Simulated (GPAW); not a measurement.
# TiB2 (P6/mmm) in GPAW: a series of runs, part 2 of 2

GPAW 26.7.0.

## (4) Relaxation of cell and atoms, PBEsol, target pressure 5 GPa, at which the enthalpy is minimised

run.py reads:

```python
from ase import Atoms
from ase.filters import FrechetCellFilter
from ase.io import write
from ase.optimize import BFGS
from ase.units import GPa
from gpaw import GPAW, PW, setup_paths

setup_paths.insert(0, '.')

atoms = Atoms(['Ti', 'B', 'B'],
              cell=[[3.0292, 0.0, 0.0],
                    [-1.5146, 2.6233641531, 0.0],
                    [0.0, 0.0, 3.2284]],
              scaled_positions=[[0.0, 0.0, 0.0],
                                [0.6666666667, 0.3333333333, 0.5],
                                [0.3333333333, 0.6666666667, 0.5]],
              pbc=True)

calc = GPAW(mode=PW(800),
            xc='PBEsol',
            kpts={'size': (7, 7, 6), 'gamma': True},
            occupations={'name': 'fermi-dirac', 'width': 0.05},
            nbands=20,
            convergence={'density': 1e-05, 'forces': 0.0001},
            maxiter=150,
            txt='gpaw.txt')
atoms.calc = calc
opt = BFGS(FrechetCellFilter(atoms, scalar_pressure=5 * GPa), trajectory='relax.traj', logfile='-')
done = opt.run(fmax=0.02, steps=60)
calc.write('gs.gpw')
write('result.traj', atoms)
print('Converged:', done)
print('Cell:', atoms.cell.cellpar().round(4))
print('Volume:', round(atoms.get_volume(), 4))
print(atoms.get_scaled_positions().round(5))
```

Potentials or basis: PAW data sets generated in the run's folder for this functional, pw.

The run is started by

```bash
$ gpaw-setup -f PBEsol B Ti
$ OMP_NUM_THREADS=1 python run.py
```

gpaw.txt:

```text
__  _  _
 | _ |_)|_||  |
 |__||  | ||/\| - 26.7.0

Input parameters:
  mode=PW(ecut=800.0),
  convergence={'density': 1e-05, 'forces': 0.0001},
  kpts=MonkhorstPack(size=(7, 7, 6), gamma=True),
  maxiter=150,
  nbands=20,
  occupations=Occupations(name='fermi-dirac', width=0.05),
  xc=XC(name='PBEsol')

Diagonalizing LCAO Hamiltonian
Converting LCAO to pw mode

         B  B

       Ti

Atoms  # Å, Bohr magnetons
|   | symbol |         x |        y |        z |    initial magnetic moments |
|---|--------|-----------|----------|----------|-----------------------------|
| 0 |     Ti |  0.000000 | 0.000000 | 0.000000 | ( 0.0000,  0.0000,  0.0000) |
| 1 |      B |  1.514600 | 0.874455 | 1.614200 | ( 0.0000,  0.0000,  0.0000) |
| 2 |      B | -0.000000 | 1.748909 | 1.614200 | ( 0.0000,  0.0000,  0.0000) |

Unit cell  # Å
| periodic |         x |        y |        z |  lengths |     angles |
|----------|-----------|----------|----------|----------|------------|
|      yes |  3.029200 | 0.000000 | 0.000000 | 3.029200 |  90.000000 |
|      yes | -1.514600 | 2.623364 | 0.000000 | 3.029200 |  90.000000 |
|      yes |  0.000000 | 0.000000 | 3.228400 | 3.228400 | 120.000000 |
[... 219 lines left out ...]
No gap
No difference between direct/indirect transitions

Stress tensor  # eV/Ang^3
|        x |        y |        z |
|----------|----------|----------|
| 0.022220 | 0.000000 | 0.000000 |
| 0.000000 | 0.022220 | 0.000000 |
| 0.000000 | 0.000000 | 0.042582 |

Forces  # eV/Ang
|        x |        y |       z |
|----------|----------|---------|
|  0.00000 |  0.00000 | 0.00000 |  # Ti   0
|  0.00000 |  0.00000 | 0.00000 |  # B    1
| -0.00000 | -0.00000 | 0.00000 |  # B    2

Interpolating wave functions to new cell

         B  B

       Ti

Atoms  # Å, Bohr magnetons
|   | symbol |         x |        y |        z |    initial magnetic moments |
|---|--------|-----------|----------|----------|-----------------------------|
| 0 |     Ti |  0.000000 | 0.000000 | 0.000000 | ( 0.0000,  0.0000,  0.0000) |
| 1 |      B |  1.511308 | 0.872554 | 1.609357 | ( 0.0000,  0.0000,  0.0000) |
| 2 |      B | -0.000000 | 1.745108 | 1.609357 | ( 0.0000,  0.0000,  0.0000) |

Unit cell  # Å
| periodic |         x |        y |        z |  lengths |     angles |
|----------|-----------|----------|----------|----------|------------|
|      yes |  3.022616 | 0.000000 | 0.000000 | 3.022616 |  90.000000 |
|      yes | -1.511308 | 2.617663 | 0.000000 | 3.022616 |  90.000000 |
|      yes |  0.000000 | 0.000000 | 3.218714 | 3.218714 | 120.000000 |
[... 217 lines left out ...]
No gap
No difference between direct/indirect transitions

Stress tensor  # eV/Ang^3
|         x |         y |        z |
|-----------|-----------|----------|
|  0.010546 | -0.000000 | 0.000000 |
| -0.000000 |  0.010546 | 0.000000 |
|  0.000000 |  0.000000 | 0.031560 |

Forces  # eV/Ang
|       x |        y |       z |
|---------|----------|---------|
| 0.00000 |  0.00000 | 0.00000 |  # Ti   0
| 0.00000 |  0.00000 | 0.00000 |  # B    1
| 0.00000 | -0.00000 | 0.00000 |  # B    2

Interpolating wave functions to new cell
[... 261 lines left out ...]
Atoms  # Å, Bohr magnetons
|   | symbol |         x |        y |         z |    initial magnetic moments |
|---|--------|-----------|----------|-----------|-----------------------------|
| 0 |     Ti |  0.000000 | 0.000000 | -0.000000 | ( 0.0000,  0.0000,  0.0000) |
| 1 |      B |  1.498685 | 0.865266 |  1.587636 | ( 0.0000,  0.0000,  0.0000) |
| 2 |      B | -0.000000 | 1.730533 |  1.587636 | ( 0.0000,  0.0000,  0.0000) |

Unit cell  # Å
| periodic |         x |         y |         z |  lengths |     angles |
|----------|-----------|-----------|-----------|----------|------------|
|      yes |  2.997370 |  0.000000 |  0.000000 | 2.997370 |  90.000000 |
|      yes | -1.498685 |  2.595799 | -0.000000 | 2.997370 |  90.000000 |
|      yes |  0.000000 | -0.000000 |  3.175271 | 3.175271 | 120.000000 |

Number of symmetries: 24
Symmetry operations  # r_c * U_cc + t_c -> r_c
|    | kind |            matrix            |
|----|------|------------------------------|
|  0 |  σ   |  1, 1, 0,  0,-1, 0,  0, 0, 1 |
|  1 |  C2  |  1, 1, 0,  0,-1, 0,  0, 0,-1 |
|  2 |  C6  |  1, 1, 0, -1, 0, 0,  0, 0, 1 |
|  3 |  S6  |  1, 1, 0, -1, 0, 0,  0, 0,-1 |
|  4 |  E   |  1, 0, 0,  0, 1, 0,  0, 0, 1 |
|  5 |  σ   |  1, 0, 0,  0, 1, 0,  0, 0,-1 |
|  6 |  σ   |  1, 0, 0, -1,-1, 0,  0, 0, 1 |
|  7 |  C2  |  1, 0, 0, -1,-1, 0,  0, 0,-1 |
|  8 |  σ   |  0, 1, 0,  1, 0, 0,  0, 0, 1 |
[... 205 lines left out ...]
Stress tensor  # eV/Ang^3
|         x |         y |         z |
|-----------|-----------|-----------|
| -0.039125 | -0.000000 |  0.000000 |
| -0.000000 | -0.039125 |  0.000000 |
|  0.000000 |  0.000000 | -0.020582 |

Forces  # eV/Ang
|       x |        y |       z |
|---------|----------|---------|
| 0.00000 |  0.00000 | 0.00000 |  # Ti   0
| 0.00000 | -0.00000 | 0.00000 |  # B    1
| 0.00000 |  0.00000 | 0.00000 |  # B    2

Interpolating wave functions to new cell
[... 6 lines left out ...]
Atoms  # Å, Bohr magnetons
|   | symbol |         x |        y |         z |    initial magnetic moments |
|---|--------|-----------|----------|-----------|-----------------------------|
| 0 |     Ti |  0.000000 | 0.000000 | -0.000000 | ( 0.0000,  0.0000,  0.0000) |
| 1 |      B |  1.501959 | 0.867156 |  1.583125 | ( 0.0000,  0.0000,  0.0000) |
| 2 |      B | -0.000000 | 1.734313 |  1.583125 | ( 0.0000,  0.0000,  0.0000) |

Unit cell  # Å
| periodic |         x |         y |         z |  lengths |     angles |
|----------|-----------|-----------|-----------|----------|------------|
|      yes |  3.003918 |  0.000000 |  0.000000 | 3.003918 |  90.000000 |
|      yes | -1.501959 |  2.601469 | -0.000000 | 3.003918 |  90.000000 |
|      yes |  0.000000 | -0.000000 |  3.166250 | 3.166250 | 120.000000 |

Number of symmetries: 24
Symmetry operations  # r_c * U_cc + t_c -> r_c
|    | kind |            matrix            |
|----|------|------------------------------|
|  0 |  σ   |  1, 1, 0,  0,-1, 0,  0, 0, 1 |
|  1 |  C2  |  1, 1, 0,  0,-1, 0,  0, 0,-1 |
|  2 |  C6  |  1, 1, 0, -1, 0, 0,  0, 0, 1 |
|  3 |  S6  |  1, 1, 0, -1, 0, 0,  0, 0,-1 |
|  4 |  E   |  1, 0, 0,  0, 1, 0,  0, 0, 1 |
|  5 |  σ   |  1, 0, 0,  0, 1, 0,  0, 0,-1 |
|  6 |  σ   |  1, 0, 0, -1,-1, 0,  0, 0, 1 |
|  7 |  C2  |  1, 0, 0, -1,-1, 0,  0, 0,-1 |
|  8 |  σ   |  0, 1, 0,  1, 0, 0,  0, 0, 1 |
[... 226 lines left out ...]
Atoms  # Å, Bohr magnetons
|   | symbol |         x |        y |         z |    initial magnetic moments |
|---|--------|-----------|----------|-----------|-----------------------------|
| 0 |     Ti |  0.000000 | 0.000000 | -0.000000 | ( 0.0000,  0.0000,  0.0000) |
| 1 |      B |  1.502225 | 0.867310 |  1.581186 | ( 0.0000,  0.0000,  0.0000) |
| 2 |      B | -0.000000 | 1.734620 |  1.581186 | ( 0.0000,  0.0000,  0.0000) |

Unit cell  # Å
| periodic |         x |         y |        z |  lengths |     angles |
|----------|-----------|-----------|----------|----------|------------|
|      yes |  3.004450 | -0.000000 | 0.000000 | 3.004450 |  90.000000 |
|      yes | -1.502225 |  2.601930 | 0.000000 | 3.004450 |  90.000000 |
|      yes |  0.000000 | -0.000000 | 3.162373 | 3.162373 | 120.000000 |

Number of symmetries: 24
Symmetry operations  # r_c * U_cc + t_c -> r_c
|    | kind |            matrix            |
|----|------|------------------------------|
|  0 |  σ   |  1, 1, 0,  0,-1, 0,  0, 0, 1 |
|  1 |  C2  |  1, 1, 0,  0,-1, 0,  0, 0,-1 |
|  2 |  C6  |  1, 1, 0, -1, 0, 0,  0, 0, 1 |
|  3 |  S6  |  1, 1, 0, -1, 0, 0,  0, 0,-1 |
|  4 |  E   |  1, 0, 0,  0, 1, 0,  0, 0, 1 |
|  5 |  σ   |  1, 0, 0,  0, 1, 0,  0, 0,-1 |
|  6 |  σ   |  1, 0, 0, -1,-1, 0,  0, 0, 1 |
|  7 |  C2  |  1, 0, 0, -1,-1, 0,  0, 0,-1 |
|  8 |  σ   |  0, 1, 0,  1, 0, 0,  0, 0, 1 |
[... 149 lines left out ...]
SCF iterations
|iter     | |      energy | eigst |  dens |force |
|---------|-|-------------|-------|-------|------|
|iter:   1| |  -24.740133 | -2.92 |       |      |
|iter:   2| |  -24.740130 | -6.07 | -3.16 |      |
|iter:   3| |  -24.740104c| -5.71 | -3.19 |      |
|iter:   4| |  -24.740104c| -7.24 | -3.90 |      |
|iter:   5| |  -24.740104c| -7.89c| -4.21 |      |
|iter:   6| |  -24.740104c| -8.28c| -4.52 |      |
|iter:   7| |  -24.740104c| -9.15c| -5.34c|      |
|iter:   8| |  -24.740104c|-10.01c| -6.15c|-16.18c|

Converged in 8 steps
Energy contributions relative to reference atoms: (reference = -24529.462339)

Energy contributions:
  Kinetic:          25.151207
  Coulomb:         -22.119448
  Zero:              0.049194
  External:          0.000000
  Xc:              -27.820164
  Entropy:          -0.001786
  Spinorbit:         0.000000
  ----------------------------
  Free energy:     -24.740997
  Extrapolated:    -24.740104
[... 37 lines left out ...]
Forces  # eV/Ang
|        x |        y |       z |
|----------|----------|---------|
| -0.00000 |  0.00000 | 0.00000 |  # Ti   0
|  0.00000 | -0.00000 | 0.00000 |  # B    1
| -0.00000 |  0.00000 | 0.00000 |  # B    2

# Writing to gs.gpw (mode='')
```

Wall time 78 s (1 thread of Arm Neoverse V1, shared host); peak memory 0.23 GiB.

What came out:

| Item | Value |
| --- | --- |
| Free energy | -24.7410 eV |
| Relaxed volume | 8.24 Å³/atom |
| Relaxed cell | a = 3.004 Å, b = 3.004 Å, c = 3.162 Å, α = 90.00°, β = 90.00°, γ = 120.00° |
| Space group after relaxing (to 0.05 Å) | P6/mmm (No. 191) |
| Energy change on relaxing (the enthalpy is what falls) | +0.1 meV/atom |
| Ionic steps | 6 |
| Pressure after relaxing | 4.9 GPa |
| Band gap on the k mesh | none (metal or under the smearing width) |

The path:
```csv
step,energy change (eV),largest force (eV/Å),pressure (GPa),volume (Å³)
1,0.0000,0.0000,-4.65,25.66
2,-0.0041,0.0000,-2.81,25.47
3,0.0029,0.0000,5.56,24.68
4,0.0019,0.0000,5.28,24.71
5,-0.0004,0.0000,4.65,24.74
6,0.0003,0.0000,4.85,24.72
```

Final structure:
```
CELL_PARAMETERS angstrom
3.00445 0.00000 0.00000
-1.50223 2.60193 0.00000
0.00000 0.00000 3.16237
ATOMIC_POSITIONS crystal
Ti 0.00000 0.00000 0.00000
B 0.66667 0.33333 0.50000
B 0.33333 0.66667 0.50000
```

Levels at points of the mesh, in eV from the Fermi level:
| k point | band 6 | band 7 | band 8 | band 9 | band 10 | band 11 | band 12 | band 13 |
| --- | --- | --- | --- | --- | --- | --- | --- | --- |
| (0.00, 0.00, 0.00) | -2.66 | -2.66 | -2.10 | -2.08 | 2.13 | 2.13 | 4.05 | 4.05 |
| (0.00, 0.00, 0.50) | -7.65 | -0.47 | -0.47 | -0.16 | -0.16 | 0.56 | 0.56 | 1.99 |

Caveat: the real-space grid changes only in steps as the cell moves.

## (5) Relaxation of cell and atoms, PBEsol, target pressure 10 GPa, at which the enthalpy is minimised

run.py, as its differences from that of step 4:

```diff
@@ -27,3 +27,3 @@
 atoms.calc = calc
-opt = BFGS(FrechetCellFilter(atoms, scalar_pressure=5 * GPa), trajectory='relax.traj', logfile='-')
+opt = BFGS(FrechetCellFilter(atoms, scalar_pressure=10 * GPa), trajectory='relax.traj', logfile='-')
 done = opt.run(fmax=0.02, steps=60)
```

The run is started by

```bash
$ gpaw-setup -f PBEsol B Ti
$ OMP_NUM_THREADS=1 python run.py
```

Wall time 91 s (1 thread of Arm Neoverse V1, shared host); peak memory 0.23 GiB.

The run converged. Its results:

```yaml
Free_energy: -24.7204 eV
Relaxed_volume: 8.10 Å³/atom
Relaxed_cell: a = 2.990 Å, b = 2.990 Å, c = 3.140 Å, α = 90.00°, β = 90.00°, γ = 120.00°
Space_group_after_relaxing_to_0.05_Å: P6/mmm (No. 191)
Energy_change_on_relaxing_the_enthalpy_is_what_falls: +6.9 meV/atom
Ionic_steps: 7
Pressure_after_relaxing: 9.9 GPa
Band_gap_on_the_k_mesh: none (metal or under the smearing width)
```

Step by step:
```csv
step,energy change (eV),largest force (eV/Å),pressure (GPa),volume (Å³)
1,0.0000,0.0000,-4.65,25.66
2,-0.0052,0.0000,-1.82,25.37
3,0.0264,0.0000,10.87,24.25
4,0.0229,0.0000,10.24,24.30
5,0.0182,0.0000,9.41,24.35
6,0.0187,0.0000,9.49,24.33
7,0.0208,0.0000,9.86,24.30
```

Final structure:
```
Ti B
1.0
     2.98964    0.00000    0.00000
    -1.49482    2.58911    0.00000
     0.00000    0.00000    3.13956
Ti B
1 2
Direct
  0.00000 0.00000 0.00000
  0.66667 0.33333 0.50000
  0.33333 0.66667 0.50000
```

Levels at points of the mesh, in eV from the Fermi level:
| k point | band 7 | band 8 | band 9 | band 10 | band 11 | band 12 |
| --- | --- | --- | --- | --- | --- | --- |
| (0.00, 0.00, 0.00) | -2.71 | -2.14 | -2.05 | 2.19 | 2.19 | 4.15 |
| (0.00, 0.00, 0.50) | -0.48 | -0.48 | -0.18 | -0.18 | 0.57 | 0.57 |

Caveat: the real-space grid changes only in steps as the cell moves.

## (6) Relaxation of cell and atoms, PBEsol, target pressure 20 GPa, at which the enthalpy is minimised

run.py, as its differences from that of step 5:

```diff
@@ -27,3 +27,3 @@
 atoms.calc = calc
-opt = BFGS(FrechetCellFilter(atoms, scalar_pressure=10 * GPa), trajectory='relax.traj', logfile='-')
+opt = BFGS(FrechetCellFilter(atoms, scalar_pressure=20 * GPa), trajectory='relax.traj', logfile='-')
 done = opt.run(fmax=0.02, steps=60)
```

Potentials or basis: PAW data sets generated in the run's folder for this functional, pw.

The run is started by

```bash
$ gpaw-setup -f PBEsol B Ti
$ OMP_NUM_THREADS=1 python run.py
```

It took 1.7 min on 1 thread of Arm Neoverse V1, shared host; peak memory 0.23 GiB.

The run converged. Its results:

```
Free energy                                            : -24.6484 eV
Relaxed volume                                         : 7.85 Å³/atom
Relaxed cell                                           : a = 2.962 Å, b = 2.962 Å, c = 3.099 Å, α = 90.00°, β = 90.00°, γ = 120.00°
Space group after relaxing (to 0.05 Å)                 : P6/mmm (No. 191)
Energy change on relaxing (the enthalpy is what falls) : +30.9 meV/atom
Ionic steps                                            : 8
Pressure after relaxing                                : 19.9 GPa
Band gap on the k mesh                                 : none (metal or under the smearing width)
```

The path:
```tsv
step	energy change (eV)	largest force (eV/Å)	pressure (GPa)	volume (Å³)
1	0.0000	0.0000	-4.65	25.66
2	-0.0056	0.0000	0.20	25.18
3	0.1096	0.0000	21.86	23.45
4	0.0940	0.0000	20.17	23.57
5	0.0863	0.0000	19.34	23.61
6	0.0840	0.0000	19.03	23.62
7	0.0895	0.0000	19.59	23.58
8	0.0928	0.0000	19.95	23.55
```

Final structure:
```xyz
3
Lattice="2.9621 0.0000 0.0000 -1.4811 2.5653 0.0000 0.0000 0.0000 3.0993" Properties=species:S:1:pos:R:3 pbc="T T T"
Ti    0.0000    0.0000    0.0000
B     1.4811    0.8551    1.5496
B     0.0000    1.7102    1.5496
```

Levels at points of the mesh, in eV from the Fermi level:
| k point | band 6 | band 7 | band 8 | band 9 | band 10 | band 11 | band 12 | band 13 |
| --- | --- | --- | --- | --- | --- | --- | --- | --- |
| (0.00, 0.00, 0.00) | -2.81 | -2.81 | -2.21 | -2.00 | 2.29 | 2.29 | 4.34 | 4.34 |
| (0.00, 0.00, 0.50) | -7.84 | -0.50 | -0.50 | -0.21 | -0.21 | 0.59 | 0.59 | 2.21 |

Caveat: the real-space grid changes only in steps as the cell moves.

## (7) The runs side by side

```tsv
cell	target pressure	gap on the mesh (eV)	pressure (GPa)
relaxed	-	none	0.0
relaxed to 2 GPa	2 GPa	none	1.9
relaxed to 5 GPa	5 GPa	none	4.9
relaxed to 10 GPa	10 GPa	none	9.9
relaxed to 20 GPa	20 GPa	none	19.9
```

Alike in all rows: task relaxation of cell and atoms; level PBEsol; potentials or basis PAW data sets generated in the run's folder for this functional, pw; no spin polarisation; k mesh 7 × 7 × 6; cutoff (eV) 800; smearing fermi-dirac 0.05 eV.

Caveats: the real-space grid changes only in steps as the cell moves.

Absolute energies hang on the potentials; compare differences alone.
